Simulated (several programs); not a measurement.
Many methods on one cell: MgO2 (Pa-3)

MgO2 (Pa-3) from a database structure, relaxed with r2SCAN in the unnamed code, was computed with several methods. It is cubic, Pa-3 (No. 205); a = 4.834 Å in the conventional setting, 9.41 Å³ an atom. Around Mg lie 6 O at 2.08 Å; around O lie 1 O at 1.49 Å and 3 Mg at 2.08 Å. Spin-unpolarised throughout; all numbers are computed.

```
Mg O
1.0
     4.83399    0.00000    0.00000
     0.00000    4.83399    0.00000
     0.00000    0.00000    4.83399
Mg O
4 8
Direct
  0.00000 0.50000 0.50000
  0.50000 0.50000 0.00000
  0.50000 0.00000 0.50000
  0.00000 0.00000 0.00000
  0.41116 0.08884 0.91116
  0.08884 0.91116 0.41116
  0.91116 0.41116 0.08884
  0.58884 0.58884 0.58884
  0.41116 0.41116 0.41116
  0.08884 0.58884 0.91116
  0.91116 0.08884 0.58884
  0.58884 0.91116 0.08884
```

Gaps and times are for a single point on this cell; volume and bulk modulus come from each method's own relaxation or energy curve at fixed shape, which is too stiff where a cell has free coordinates or axes. Times are rough, from shared hosts (Arm Neoverse N1; Intel Xeon Processor @ 2.50GHz), and each method has its own mesh and cell size. A dagger marks a closed or tiny gap in a crystal that DFT finds insulating: a failure of the method or a wrong SCF state. A double dagger marks a value from a curve with shape and coordinates held. The energy curve of PM7 (MOPAC) is jagged, so its SCF state, and with it the gap, is in doubt. PM6 (MOPAC), PM7 (MOPAC), GFN1-xTB (tblite), GFN2-xTB (tblite) treat a cluster of cells at its zone centre, which samples few k points: where these miss a band edge, the gap comes out too large for that reason alone. Gaps from k meshes are read at a limited set of points (mesh, symmetry points, PBE's band edges), so each method's own least gap may be somewhat smaller. xTB and the PM methods were fitted mostly to molecules, and can miss a solid's gap by electronvolts. Minimal bases can be far off for gaps. Times of the plane-wave ladder aren't listed, since it ran on unlike processors and cards. GLLB-SC's gap includes the derivative discontinuity. d marks a direct gap, i an indirect one (no mark: not told apart), a dash a value that wasn't computed or didn't pass its checks.

```json
{"method": "PBEsol", "kind": "semilocal", "gap (eV)": "–", "own volume (Å³/atom)": "9.45", "bulk modulus (GPa)": "–", "atoms computed": "12", "processor time": "–"}
{"method": "light PBE (260 eV and a coarse mesh)", "kind": "light plane-wave", "gap (eV)": "3.89 i", "own volume (Å³/atom)": "–", "bulk modulus (GPa)": "–", "atoms computed": "12", "processor time": "2.9 s"}
{"method": "GFN1-xTB (tblite)", "kind": "tight binding", "gap (eV)": "1.82", "own volume (Å³/atom)": "9.44‡", "bulk modulus (GPa)": "133‡", "atoms computed": "cluster", "processor time": "–"}
{"method": "PM6 (MOPAC)", "kind": "semi-empirical", "gap (eV)": "2.05", "own volume (Å³/atom)": "–", "bulk modulus (GPa)": "–", "atoms computed": "cluster", "processor time": "–"}
{"method": "PM7 (MOPAC)", "kind": "semi-empirical", "gap (eV)": "0.00†", "own volume (Å³/atom)": "–", "bulk modulus (GPa)": "–", "atoms computed": "cluster", "processor time": "–"}
{"method": "LDA", "kind": "semilocal", "gap (eV)": "3.84 i", "own volume (Å³/atom)": "9.07", "bulk modulus (GPa)": "–", "atoms computed": "12", "processor time": "–"}
{"method": "PBE", "kind": "semilocal", "gap (eV)": "4.02 i", "own volume (Å³/atom)": "9.77", "bulk modulus (GPa)": "138‡", "atoms computed": "12", "processor time": "–"}
{"method": "GFN2-xTB (tblite)", "kind": "tight binding", "gap (eV)": "2.50", "own volume (Å³/atom)": "–", "bulk modulus (GPa)": "–", "atoms computed": "cluster", "processor time": "–"}
{"method": "PBE/SZV (CP2K)", "kind": "small basis", "gap (eV)": "4.13 i", "own volume (Å³/atom)": "–", "bulk modulus (GPa)": "–", "atoms computed": "12", "processor time": "–"}
{"method": "r2SCAN", "kind": "semilocal", "gap (eV)": "4.69 i", "own volume (Å³/atom)": "9.41", "bulk modulus (GPa)": "154‡", "atoms computed": "12", "processor time": "–"}
{"method": "PBE/DZVP (CP2K)", "kind": "small basis", "gap (eV)": "3.97 i", "own volume (Å³/atom)": "10.00‡", "bulk modulus (GPa)": "131‡", "atoms computed": "12", "processor time": "–"}
{"method": "GLLB-SC (GPAW)", "kind": "model potential", "gap (eV)": "6.62", "own volume (Å³/atom)": "–", "bulk modulus (GPa)": "–", "atoms computed": "12", "processor time": "–"}
{"method": "HSE06", "kind": "hybrid", "gap (eV)": "6.35 i", "own volume (Å³/atom)": "–", "bulk modulus (GPa)": "–", "atoms computed": "12", "processor time": "–"}
{"method": "PBE0", "kind": "hybrid", "gap (eV)": "7.14 i", "own volume (Å³/atom)": "–", "bulk modulus (GPa)": "–", "atoms computed": "12", "processor time": "–"}
{"method": "DDH-PBE0", "kind": "hybrid", "gap (eV)": "8.16 i", "own volume (Å³/atom)": "–", "bulk modulus (GPa)": "–", "atoms computed": "12", "processor time": "–"}
```

Against HSE06 (6.35 eV) and with closed or daggered gaps left aside, the nearest gap at the points sampled is that of GLLB-SC (GPAW) (+0.27 eV) and the farthest that of GFN1-xTB (tblite) (-4.53 eV). HSE06 is only a yardstick of convenience: for gaps this wide it usually falls short of measured ones, so a larger value can be the better one.

Volumes against r2SCAN's: PBEsol +0.4 %, LDA -3.7 %, PBE +3.8 %.
